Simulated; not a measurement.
**Gradients around a point defect in AlAs with an As vacancy**

Defect: an As vacancy, cell charge +3, 53 atoms; a supercell of AlAs (zinc blende type, F-43m) built from a structure deposited in the COD, with the ions relaxed around the defect (PBE).

```cif
data_structure
_symmetry_space_group_name_H-M 'P 1'
_symmetry_Int_Tables_number 1
_cell_length_a 12.0084
_cell_length_b 12.0084
_cell_length_c 12.0084
_cell_angle_alpha 60.000
_cell_angle_beta 60.000
_cell_angle_gamma 60.000
_cell_volume 1224.44
loop_
_atom_site_label
_atom_site_type_symbol
_atom_site_fract_x
_atom_site_fract_y
_atom_site_fract_z
_atom_site_occupancy
Al1 Al 0.98120 0.98120 0.98120 1
Al2 Al 0.98120 0.98120 0.38973 1
Al3 Al 0.99946 0.99946 0.66721 1
Al4 Al 0.98120 0.38973 0.98120 1
Al5 Al 0.99488 0.33671 0.33671 1
Al6 Al 0.99488 0.33671 0.66503 1
Al7 Al 0.99946 0.66721 0.99946 1
Al8 Al 0.99488 0.66503 0.33671 1
Al9 Al 0.99946 0.66721 0.66721 1
Al10 Al 0.38973 0.98120 0.98120 1
Al11 Al 0.33671 0.99488 0.33671 1
Al12 Al 0.33671 0.99488 0.66503 1
Al13 Al 0.33671 0.33671 0.99488 1
Al14 Al 0.33333 0.33333 0.33333 1
Al15 Al 0.33671 0.33671 0.66503 1
Al16 Al 0.33671 0.66503 0.99488 1
Al17 Al 0.33671 0.66503 0.33671 1
Al18 Al 0.33290 0.66681 0.66681 1
Al19 Al 0.66721 0.99946 0.99946 1
Al20 Al 0.66503 0.99488 0.33671 1
Al21 Al 0.66721 0.99946 0.66721 1
Al22 Al 0.66503 0.33671 0.99488 1
Al23 Al 0.66503 0.33671 0.33671 1
Al24 Al 0.66681 0.33290 0.66681 1
Al25 Al 0.66721 0.66721 0.99946 1
Al26 Al 0.66681 0.66681 0.33290 1
Al27 Al 0.66681 0.66681 0.66681 1
As28 As 0.08690 0.08690 0.41497 1
As29 As 0.08690 0.08690 0.74456 1
As30 As 0.08690 0.41497 0.08690 1
As31 As 0.08431 0.41634 0.41634 1
As32 As 0.08690 0.41497 0.74456 1
As33 As 0.08690 0.74456 0.08690 1
As34 As 0.08690 0.74456 0.41497 1
As35 As 0.08354 0.74993 0.74993 1
As36 As 0.41497 0.08690 0.08690 1
As37 As 0.41634 0.08431 0.41634 1
As38 As 0.41497 0.08690 0.74456 1
As39 As 0.41634 0.41634 0.08431 1
As40 As 0.41634 0.41634 0.41634 1
As41 As 0.41829 0.41829 0.74838 1
As42 As 0.41497 0.74456 0.08690 1
As43 As 0.41829 0.74838 0.41829 1
As44 As 0.41829 0.74838 0.74838 1
As45 As 0.74456 0.08690 0.08690 1
As46 As 0.74456 0.08690 0.41497 1
As47 As 0.74993 0.08354 0.74993 1
As48 As 0.74456 0.41497 0.08690 1
As49 As 0.74838 0.41829 0.41829 1
As50 As 0.74838 0.41829 0.74838 1
As51 As 0.74993 0.74993 0.08354 1
As52 As 0.74838 0.74838 0.41829 1
As53 As 0.74993 0.74993 0.74993 1
```

Atoms are numbered from 1 in the order listed; like atoms form one site, named after its first atom.

The vacancy sits at fractional position (0.0833, 0.0833, 0.0833).

Method: Kohn–Sham DFT, PBE, plane waves and PAW, scalar-relativistic, 420 eV cutoff, Γ-centred 2×2×2 k-points, Fermi–Dirac smearing 0.01 eV, cell charge +3.

Conventions: |V_zz| ≥ |V_yy| ≥ |V_xx|, η = (V_xx − V_yy)/V_zz, C_Q = eQV_zz/h.

Moments used: Q(27Al) = 146.6 mb; Q(75As) = 311.0 mb.

**Question.** What gradients do the nuclei at and around the defect feel?

**Answer.** The run is not spin-polarised.

| site | atoms alike | distance (Å) | to the next image (Å) | V_zz (10²¹ V/m²) | η | C_Q (MHz) |
| --- | --- | --- | --- | --- | --- | --- |
| Al1 | 4 | 3.00 | 9.71 | 8.04 | 0.00 | 28.5 |
| As28 | 12 | 4.03 | 7.98 | -4.14 | 0.55 | -31.1 |
| Al5 | 12 | 4.74 | 8.35 | -0.84 | 0.75 | -2.99 |
| As41 | 6 | 5.69 | 8.94 | 0.60 | 0.32 | 4.54 |
| Al3 | 6 | 6.17 | 6.17 | 0.61 | 0.30 | 2.15 |
| As35 | 4 | 6.93 | 6.93 | -0.94 | 0.00 | -7.09 |
| As31 | 4 | 6.93 | 6.93 | -0.73 | 0.00 | -5.46 |
| Al18 | 4 | 7.35 | 7.35 | -0.018 | 0.00 | -0.065 |
| Al14 | 1 | 7.35 | 7.35 | 0.00 | – | 0 |

In the pure host every site is cubic and has no gradient, so all of these come from the defect and its images; values under about 0.05 can also be noise of the relaxation.

The defect repeats with the cell of 53 atoms, so it feels its images. Al3, As35, As31, Al18 and Al14 lie about as near to a second image as to the first, so V_zz and η there (zeros too) aren't those beside a lone defect. A uniform background compensates the cell's charge. With a gap of 0.8 eV on this mesh, small gradients can still move by 0.1 × 10²¹ V/m² or more as the k-mesh gets denser.

Cost: the run behind this (53 atoms in its input) took 3.1 min on 4 threads of Arm Neoverse V2, with a peak memory of 5.1 GiB. The command was `dft run input.yaml --threads 4 --pin off --max-ram 8192MiB --backend cpu --events-out ev --progress --plain --runs-dir out`. The machine was shared, so the time is rough. The program was a development build.
